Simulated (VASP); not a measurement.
# HgS (P3_221) in VASP: notebook

Aim: see how the results for HgS move with the level of theory and the settings. Levels: PBE+D3(BJ), LDA, rev-vdW-DF2. Tasks: relaxation of cell and atoms.

All numbers are computed with VASP 6.6.1; they aren't measurements. Logs are shortened: lines on timing, memory, paths and dates and some standing lists are left out, and cuts for length are marked.

## Step 1: Starting point

The structure is trigonal, space group P3_221 (No. 154). The conventional cell has a = 4.163 Å, b = 4.163 Å, c = 9.517 Å, α = 90.00°, β = 90.00°, γ = 120.00°. Around Hg (site symmetry 2) lie 2 S at 2.41 Å. S (site symmetry 2) is surrounded by 2 Hg at 2.41 Å.

Measurements of this composition are mostly on another form, of space group No. 152.

## Step 2: Relaxation of cell and atoms, PBE+D3(BJ)

The input, INCAR:

```
SYSTEM = HgS
ALGO = Normal
EDIFF = 1E-7
EDIFFG = -0.005
ENCUT = 600
GGA = PE
IBRION = 2
ISIF = 3
ISMEAR = 0
IVDW = 12
KPAR = 2
LASPH = .True.
LCHARG = .False.
LREAL = .False.
LWAVE = .False.
NELM = 80
NSW = 90
PREC = Accurate
SIGMA = 0.03
```

The input, KPOINTS:

```
k-points
0
Gamma
  9 9 3
  0 0 0
```

The input, POSCAR:

```
HgS                                     
1.0
    4.1633046923     -0.0000000000      0.0000000000
   -2.0816523461      3.6055276272     -0.0000000000
    0.0000000000      0.0000000000      9.5166968643
  Hg              S             
     3     3
Direct
     0.7105422172023523    0.0000000000000000    0.6666666667000030
     0.0000000000000000    0.7105422172023523    0.3333333332999970
     0.2894577827976476    0.2894577827976476    0.0000000000000000
     0.5010182565488214    0.0000000000000000    0.1666666667000030
     0.0000000000000000    0.5010182565488215    0.8333333332999970
     0.4989817434511786    0.4989817434511783    0.5000000000000000
```

Potentials or basis: VASP PAW PBE potentials, release 64 (Hg, S).

Launch:

```sh
$ cat potpaw_PBE.64/Hg/POTCAR potpaw_PBE.64/S/POTCAR > POTCAR
$ mpirun -np 2 vasp_std > vasp.out
```

OUTCAR:

```text
SYSTEM = HgS
   EDIFF = 1E-7
   EDIFFG = -0.005
   ENCUT = 600
   GGA = PE
   IBRION = 2
   ISIF = 3
   ISMEAR = 0
   IVDW = 12
   LASPH = .True.
   LREAL = .False.
   NELM = 80
   NSW = 90
   PREC = Accurate
 IVDW          = 12

 ion  position               nearest neighbor table
   1  0.711  0.000  0.667-   5 2.41   6 2.41   5 3.07   6 3.07   5 3.28   6 3.28   3 3.80   2 3.80

   2  0.000  0.711  0.333-   4 2.41   6 2.41   4 3.07   6 3.07   4 3.28   6 3.28   3 3.80   1 3.80

   3  0.289  0.289  0.000-   4 2.41   5 2.41   4 3.07   5 3.07   5 3.28   4 3.28   2 3.80   1 3.80

   4  0.501  0.000  0.167-   2 2.41   3 2.41   2 3.07   3 3.07   2 3.28   3 3.28
   5  0.000  0.501  0.833-   1 2.41   3 2.41   1 3.07   3 3.07   1 3.28   3 3.28
   6  0.499  0.499  0.500-   1 2.41   2 2.41   1 3.07   2 3.07   2 3.28   1 3.28

  LATTYP: Found a hexagonal cell.
 ALAT       =     4.1633046923
 C/A-ratio  =     2.2858516413

  Lattice vectors:

 A1 = (   4.1633046923,   0.0000000000,   0.0000000000)
 A2 = (  -2.0816523461,   3.6055276272,   0.0000000000)
 A3 = (   0.0000000000,   0.0000000000,   9.5166968643)

Analysis of symmetry for initial positions (statically):
=====================================================================
 Subroutine PRICEL returns:
 Original cell was already a primitive cell.

 Routine SETGRP: Setting up the symmetry group for a
 hexagonal supercell.

 Subroutine GETGRP returns: Found  6 space group operations
 (whereof  2 operations were pure point group operations)
 out of a pool of 24 trial point group operations.

The static configuration has the point symmetry C_2 .
 The point group associated with its full space group is D_3 .

Analysis of symmetry for dynamics (positions and initial velocities):
=====================================================================
 Subroutine PRICEL returns:
 Original cell was already a primitive cell.

 Routine SETGRP: Setting up the symmetry group for a
 hexagonal supercell.

 Subroutine GETGRP returns: Found  6 space group operations
 (whereof  2 operations were pure point group operations)
 out of a pool of 24 trial point group operations.

The dynamic configuration has the point symmetry C_2 .
 The point group associated with its full space group is D_3 .

 Subroutine INISYM returns: Found  6 space group operations
 (whereof  2 operations are pure point group operations),
 and found     1 'primitive' translations

----------------------------------------------------------------------------------------

                                     Primitive cell

  volume of cell :     142.8543

[... 83 lines left out ...]
   ions per type =               3   3
   NGX,Y,Z   is equivalent  to a cutoff of  14.38, 14.38, 13.98 a.u.
   NGXF,Y,Z  is equivalent  to a cutoff of  28.75, 28.75, 27.95 a.u.
 SYSTEM =  HgS
   PREC   = accura    normal or accurate (medium, high low for compatibility)
   ISTART =      0    job   : 0-new  1-cont  2-samecut
   ICHARG =      2    charge: 1-file 2-atom 10-const
   ISPIN  =      1    spin polarized calculation?
   LNONCOLLINEAR =      F non collinear calculations
   LSORBIT =      F    spin-orbit coupling
   LASPH  =      T    aspherical Exc in radial PAW
   ENCUT  =  600.0 eV  44.10 Ry    6.64 a.u.   8.32  8.32 19.01*2*pi/ulx,y,z
   NELM   =     80;   NELMIN=  2; NELMDL= -5     # of ELM steps
   EDIFF  = 0.1E-06   stopping-criterion for ELM
   LREAL  =      F    real-space projection
   EDIFFG = -.5E-02   stopping-criterion for IOM
   NSW    =     90    number of steps for IOM
   IBRION =      2    ionic relax: 0-MD 1-quasi-New 2-CG
   NFREE  =      1    steps in history (QN), initial steepest desc. (CG)
   ISIF   =      3    stress and relaxation
   ISYM   =      2    0-nonsym 1-usesym 2-fastsym
   POTIM  = 0.5000    time-step for ionic-motion
   TEBEG  =    0.0;   TEEND  =   0.0 temperature during run
   PSTRESS=    0.0 pullay stress
   NELECT =      54.0000    total number of electrons
   NUPDOWN=      -1.0000    fix difference up-down
   EMIN   =  10.00;   EMAX   =-10.00  energy-range for DOS
   EFERMI =   0.00;   METHOD = LEGACY
   ISMEAR =     0;   SIGMA  =   0.03  broadening in eV -4-tet -1-fermi 0-gaus
   EFERMI_NEDOS =   21; number of points for ismear=-14 and -15
   IALGO  =     38    algorithm
   IMIX   =      4    mixing-type and parameters
     AMIX     =   0.40;   BMIX     =  1.00
     AMIX_MAG =   1.60;   BMIX_MAG =  1.00
  volume/ion in A,a.u.               =      23.81       160.67
  Fermi-wavevector in a.u.,A,eV,Ry     =   1.183700  2.236869 19.063746  1.401146
  Thomas-Fermi vector in A             =   2.319929
   LORBIT       =      0    0 simple, 1 ext, 2 COOP (PROOUT), +10 PAW based schemes
   GGA     = PE    functional components
   LHFCALC =     F    Hartree Fock is set to
   AEXX    =    0.0000 exact exchange contribution
   IVDW    =    12    specifies the selected vdW correction
   LEPSILON=     F    determine dielectric tensor
   LRPA    =     F    only Hartree local field effects (RPA)
 conjugate gradient relaxation of ions
 non-spin polarized calculation
 Gauss-broadening in eV      SIGMA  =   0.03
  energy-cutoff  :      600.00
  volume of cell :      142.85
 maximum number of plane-waves:      4800
 NGX is ok and might be reduce to    36
   NGX = 17   NGY = 17   NGZ = 39

--------------------------------------- Ionic step        1  -------------------------------------------

 number of electron      54.0000002 magnetization

 Free energy of the ion-electron system (eV)
  ---------------------------------------------------
  ext. energy  EPLUGINS =         0.00000000
  ---------------------------------------------------
  free energy    TOTEN  =       -13.52707495 eV

  energy without entropy =      -13.52707495  energy(sigma->0) =      -13.52707495

------------------------ aborting loop because EDIFF is reached ----------------------------------------

 Edisp (eV)   -2.06073

 E8    (eV) :    -0.8597
[... 79 lines left out ...]
--------------------------------------- Ionic step        3  -------------------------------------------

 number of electron      54.0000002 magnetization

 Free energy of the ion-electron system (eV)
  ---------------------------------------------------
  ext. energy  EPLUGINS =         0.00000000
  ---------------------------------------------------
  free energy    TOTEN  =       -13.52827256 eV

  energy without entropy =      -13.52827256  energy(sigma->0) =      -13.52827256

 E-fermi :   2.3822     XC(G=0):  -9.7315

 val. band max:        2.2168637159   @ k =   0.0000   0.1111   0.3333
 cond. band min:       3.4365898950   @ k =   0.0000   0.0000   0.0000
 fundamental gap:      1.2197261792
 Fermi energy:         2.3821899122

 k-point     1 :       0.0000    0.0000    0.0000
  band No.  band energies     occupation
      1     -10.9316      2.00000
      2     -10.0233      2.00000
      3     -10.0233      2.00000
      4      -4.8903      2.00000
      5      -4.8903      2.00000
      6      -4.4842      2.00000
[... 829 lines left out ...]
     31       6.6382      0.00000
     32       7.5835      0.00000

 [... further k-points ...]

------------------------ aborting loop because EDIFF is reached ----------------------------------------

 Edisp (eV)   -2.05954

 E8    (eV) :    -0.8592
[... 29 lines left out ...]
  FREE ENERGIE OF THE ION-ELECTRON SYSTEM (eV)
  ---------------------------------------------------
  free  energy   TOTEN  =       -15.5878161827 eV

  energy  without entropy=      -15.5878161827  energy(sigma->0) =      -15.58781618

 reached required accuracy - stopping structural energy minimisation
```

CONTCAR:

```text
HgS
   1.00000000000000
     4.1642557574979735    0.0000000000000132    0.0000000000000000
    -2.0821278786989641    3.6063512738220758    0.0000000000000000
    -0.0000000000000000   -0.0000000000000000    9.5176112413128653
  Hg              S
     3     3
Direct
     0.7105275581411835    1.0000000000000000    0.6666666667000030
     0.0000000000000000    0.7105275581411835    0.3333333332999970
     0.2894724418588165    0.2894724418588165    0.0000000000000000
     0.5010395874550290    0.0000000000000000    0.1666666667000030
     0.0000000000000000    0.5010395874550290    0.8333333332999970
     0.4989604125449710    0.4989604125449639    0.5000000000000000

  0.00000000E+00  0.00000000E+00  0.00000000E+00
  0.00000000E+00  0.00000000E+00  0.00000000E+00
  0.00000000E+00  0.00000000E+00  0.00000000E+00
  0.00000000E+00  0.00000000E+00  0.00000000E+00
  0.00000000E+00  0.00000000E+00  0.00000000E+00
  0.00000000E+00  0.00000000E+00  0.00000000E+00
```

Wall time 94 s (2 MPI ranks of Intel Xeon 6975P-C (Granite Rapids), shared host); peak memory 0.41 GiB.

What came out:

| Quantity | Value |
| --- | --- |
| Free energy | -15.5878 eV |
| Relaxed volume | 23.82 Å³/atom |
| Relaxed cell | a = 4.164 Å, b = 4.164 Å, c = 9.518 Å, α = 90.00°, β = 90.00°, γ = 120.00° |
| Space group after relaxing (to 0.05 Å) | P3_221 (No. 154) |
| Energy gained by relaxing | 0.0 meV/atom |
| Ionic steps | 3 |
| Pressure after relaxing | 0.0 GPa |
| Band gap on the k mesh | 1.22 eV, indirect (least direct gap 1.25 eV) |
| Dispersion energy per atom | -0.343 eV |

Forces on the atoms (eV/Å):
```
Hg  -0.001  0.000  0.000
Hg   0.001 -0.001  0.000
Hg   0.001  0.001  0.000
S   -0.002  0.000  0.000
S    0.001 -0.002  0.000
S    0.001  0.002  0.000
```

Final structure:
```
Hg S
1.0
     4.16426    0.00000    0.00000
    -2.08213    3.60635    0.00000
     0.00000    0.00000    9.51761
Hg S
3 3
Direct
  0.71053 0.00000 0.66667
  0.00000 0.71053 0.33333
  0.28947 0.28947 0.00000
  0.50104 0.00000 0.16667
  0.00000 0.50104 0.83333
  0.49896 0.49896 0.50000
```

Caveat: spin-orbit coupling is left out, which moves the levels of the heavy elements; an odd mesh through Γ misses points on the zone boundary, where band edges often lie.

(Part 1 of 3 ends here.)
